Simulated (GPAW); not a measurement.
Wanted: an ASE script for a GPAW 26.7.0 run.

| Quantity | Value |
| --- | --- |
| Task | relaxation of cell and atoms |
| Functional | PBEsol |
| Potentials or basis | PAW data sets generated in the run's folder for this functional |
| Cutoff | 800 eV |
| Basis | pw |
| k mesh | 11 × 11 × 11 |
| Occupations | fermi-dirac, width 0.05 eV |
| Spin | no spin polarisation |
| Target pressure | 30 GPa |
| Maxiter | 150 |
| Optimizer | BFGS |
| Fmax | 0.02 eV/Å |
| Max steps | 60 |
| Target pressure | 30 GPa |
| Convergence | density=1e-05 forces=0.0001 |

Crystal: MgO.

```
Mg O
1.0
     0.00000    2.09700    2.09700
     2.09700    0.00000    2.09700
     2.09700    2.09700    0.00000
Mg O
1 1
Direct
  0.00000 0.00000 0.00000
  0.50000 0.50000 0.50000
```

The cell is a database's computed one.

The input as run:

run.py

```python
from ase import Atoms
from ase.filters import FrechetCellFilter
from ase.io import write
from ase.optimize import BFGS
from ase.units import GPa
from gpaw import GPAW, PW, setup_paths

setup_paths.insert(0, '.')

atoms = Atoms(['Mg', 'O'],
              cell=[[0.0, 2.0970013927, 2.0970013927],
                    [2.0970013927, 0.0, 2.0970013927],
                    [2.0970013927, 2.0970013927, 0.0]],
              scaled_positions=[[0.0, 0.0, 0.0],
                                [0.5, 0.5, 0.5]],
              pbc=True)

calc = GPAW(mode=PW(800),
            xc='PBEsol',
            kpts={'size': (11, 11, 11), 'gamma': True},
            occupations={'name': 'fermi-dirac', 'width': 0.05},
            nbands=16,
            convergence={'density': 1e-05, 'forces': 0.0001},
            maxiter=150,
            txt='gpaw.txt')
atoms.calc = calc
opt = BFGS(FrechetCellFilter(atoms, scalar_pressure=30 * GPa), trajectory='relax.traj', logfile='-')
done = opt.run(fmax=0.02, steps=60)
calc.write('gs.gpw')
write('result.traj', atoms)
print('Converged:', done)
print('Cell:', atoms.cell.cellpar().round(4))
print('Volume:', round(atoms.get_volume(), 4))
print(atoms.get_scaled_positions().round(5))
```

Potentials or basis: PAW data sets generated in the run's folder for this functional, pw.

Launch:

```bash
$ gpaw-setup -f PBEsol Mg O
$ OMP_NUM_THREADS=1 python run.py
```

Results of the run:

- Relaxed volume: 8.17 Å³/atom
- Relaxed cell: a = 2.848 Å, b = 2.848 Å, c = 2.848 Å, α = 60.00°, β = 60.00°, γ = 60.00°
- Space group after relaxing (to 0.05 Å): Fm-3m (No. 225)
- Energy change on relaxing (the enthalpy is what falls): +101.0 meV/atom
- Ionic steps: 4
- Pressure after relaxing: 29.8 GPa
- Band gap on the k mesh: 6.06 eV, direct

Caveat: the real-space grid changes only in steps as the cell moves.

Wall time 54 s on 1 thread of Arm Neoverse V1, on a shared host, peak memory 0.2 GiB.
